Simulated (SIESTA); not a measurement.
# SrO (Fm-3m) in SIESTA: reference runs, part 2 of 2

SIESTA 5.4.2. Earlier steps stand in the parts before.

**4. Single point, PBE, 16.23 Å³/atom**

File SrO.fdf:

```
SystemName                      SrO
SystemLabel                     SrO
NumberOfSpecies                 2
NumberOfAtoms                   2
%block ChemicalSpeciesLabel
  1  38 Sr
  2   8 O
%endblock ChemicalSpeciesLabel
%include structure.fdf

%block kgrid.MonkhorstPack
    9   0   0  0.0
    0   9   0  0.0
    0   0   9  0.0
%endblock kgrid.MonkhorstPack
XC.Functional                   GGA
XC.Authors                      PBE
PAO.BasisSize                   DZP
PAO.EnergyShift                 0.003 Ry
Mesh.Cutoff                     800 Ry
OccupationFunction              FD
ElectronicTemperature           0.05 eV
MaxSCFIterations                120
SCF.MustConverge                false
SCF.Mixer.Method                Pulay
SCF.Mixer.Weight                0.25
SCF.Mixer.History               8
SCF.DM.Tolerance                5.0e-05
SCF.H.Tolerance                 1.0e-03 eV
WriteForces                     true
Charge.Mulliken                 end
%block PAO.Basis
  Sr 5
  n=4 0 2
    3.897 0.000
  n=5 0 2
    9.500 0.000
  n=4 1 2
    4.631 0.000
  n=5 1 1
    9.500
  n=4 2 1
    7.000
%endblock PAO.Basis
```

File structure.fdf:

```
LatticeConstant                 1.0 Ang
%block LatticeVectors
     0.0000000000     2.5316160185     2.5316160185
     2.5316160185     0.0000000000     2.5316160185
     2.5316160185     2.5316160185     0.0000000000
%endblock LatticeVectors
AtomicCoordinatesFormat         Fractional
%block AtomicCoordinatesAndAtomicSpecies
     0.5000000000     0.5000000000     0.5000000000  1  Sr
     0.0000000000     0.0000000000     0.0000000000  2  O
%endblock AtomicCoordinatesAndAtomicSpecies
```

Command:

```
siesta SrO.fdf > SrO.out 2>&1
```

The run converged. Its results:

| Property | Result |
| --- | --- |
| Free energy | -1384.4954 eV |
| Pressure | 8.9 GPa |
| Band gap on the k mesh | 3.28 eV, indirect (least direct gap 3.35 eV) |

Caveat: an odd mesh through Γ misses points on the zone boundary, where band edges often lie; the basis of atomic orbitals isn't converged, which shifts pressures, moduli and gaps.

**5. Single point, PBE, 16.56 Å³/atom**

SrO.fdf is that of step 4.

Edit structure.fdf of step 4 so:

```diff
@@ -2,5 +2,5 @@
 %block LatticeVectors
-     0.0000000000     2.5316160185     2.5316160185
-     2.5316160185     0.0000000000     2.5316160185
-     2.5316160185     2.5316160185     0.0000000000
+     0.0000000000     2.5490759911     2.5490759911
+     2.5490759911     0.0000000000     2.5490759911
+     2.5490759911     2.5490759911     0.0000000000
 %endblock LatticeVectors
```

Command:

```
siesta SrO.fdf > SrO.out 2>&1
```

It converged, with:

```yaml
Free_energy: -1384.5276 eV
Pressure: 6.3 GPa
Band_gap_on_the_k_mesh: 3.30 eV, indirect (least direct gap 3.38 eV)
```

Caveat: an odd mesh through Γ misses points on the zone boundary, where band edges often lie; the basis of atomic orbitals isn't converged, which shifts pressures, moduli and gaps.

**6. Single point, PBE, 17.24 Å³/atom**

SrO.fdf is that of step 5.

Edit structure.fdf of step 5 so:

```diff
@@ -2,5 +2,5 @@
 %block LatticeVectors
-     0.0000000000     2.5490759911     2.5490759911
-     2.5490759911     0.0000000000     2.5490759911
-     2.5490759911     2.5490759911     0.0000000000
+     0.0000000000     2.5832958595     2.5832958595
+     2.5832958595     0.0000000000     2.5832958595
+     2.5832958595     2.5832958595     0.0000000000
 %endblock LatticeVectors
```

Potentials or basis: PseudoDojo 0.4 standard (PBE files), DZP (energy shift 0.003 Ry; two zetas on semicore shells; d shell added on Sr).

Command:

```
siesta SrO.fdf > SrO.out 2>&1
```

The run converged. Its results:

```yaml
Free_energy: -1384.5626 eV
Pressure: 2.0 GPa
Band_gap_on_the_k_mesh: 3.32 eV, indirect (least direct gap 3.43 eV)
```

Caveat: an odd mesh through Γ misses points on the zone boundary, where band edges often lie; the basis of atomic orbitals isn't converged, which shifts pressures, moduli and gaps.

**7. Single point, PBE, 17.58 Å³/atom**

SrO.fdf is that of step 6.

Edit structure.fdf of step 6 so:

```diff
@@ -2,5 +2,5 @@
 %block LatticeVectors
-     0.0000000000     2.5832958595     2.5832958595
-     2.5832958595     0.0000000000     2.5832958595
-     2.5832958595     2.5832958595     0.0000000000
+     0.0000000000     2.6000709780     2.6000709780
+     2.6000709780     0.0000000000     2.6000709780
+     2.6000709780     2.6000709780     0.0000000000
 %endblock LatticeVectors
```

Command:

```
siesta SrO.fdf > SrO.out 2>&1
```

It converged, with:

```
Free energy            : -1384.5671 eV
Pressure               : 0.2 GPa
Band gap on the k mesh : 3.33 eV, indirect (least direct gap 3.45 eV)
```

Caveat: an odd mesh through Γ misses points on the zone boundary, where band edges often lie; the basis of atomic orbitals isn't converged, which shifts pressures, moduli and gaps.

**8. Single point, PBE, 17.92 Å³/atom**

SrO.fdf is that of step 7.

Edit structure.fdf of step 7 so:

```diff
@@ -2,5 +2,5 @@
 %block LatticeVectors
-     0.0000000000     2.6000709780     2.6000709780
-     2.6000709780     0.0000000000     2.6000709780
-     2.6000709780     2.6000709780     0.0000000000
+     0.0000000000     2.6166323862     2.6166323862
+     2.6166323862     0.0000000000     2.6166323862
+     2.6166323862     2.6166323862     0.0000000000
 %endblock LatticeVectors
```

Command:

```
siesta < SrO.fdf > SrO.out 2>&1
```

The run converged. Its results:

```
Free energy            : -1384.5642 eV
Pressure               : -1.5 GPa
Band gap on the k mesh : 3.33 eV, indirect (least direct gap 3.47 eV)
```

Caveat: an odd mesh through Γ misses points on the zone boundary, where band edges often lie; the basis of atomic orbitals isn't converged, which shifts pressures, moduli and gaps.

**9. Equation of state, PBE**

Potentials or basis: PseudoDojo 0.4 standard (PBE files), DZP (energy shift 0.003 Ry; two zetas on semicore shells; d shell added on Sr).

No new run: the results of the series are fitted here.

What came out:

| Quantity | Value |
| --- | --- |
| Equilibrium volume | 17.61 Å³/atom |
| Bulk modulus | 92 GPa |
| Pressure derivative of the bulk modulus | 4.1 |

Energy against volume, from the lowest point:
```tsv
volume (Å³/atom)	energy (meV/atom)
15.887	57.51
16.225	35.85
16.563	19.75
16.901	8.74
17.239	2.25
17.577	0.00
17.915	1.44
```

Caveat: the basis of atomic orbitals isn't converged, which shifts pressures, moduli and gaps.
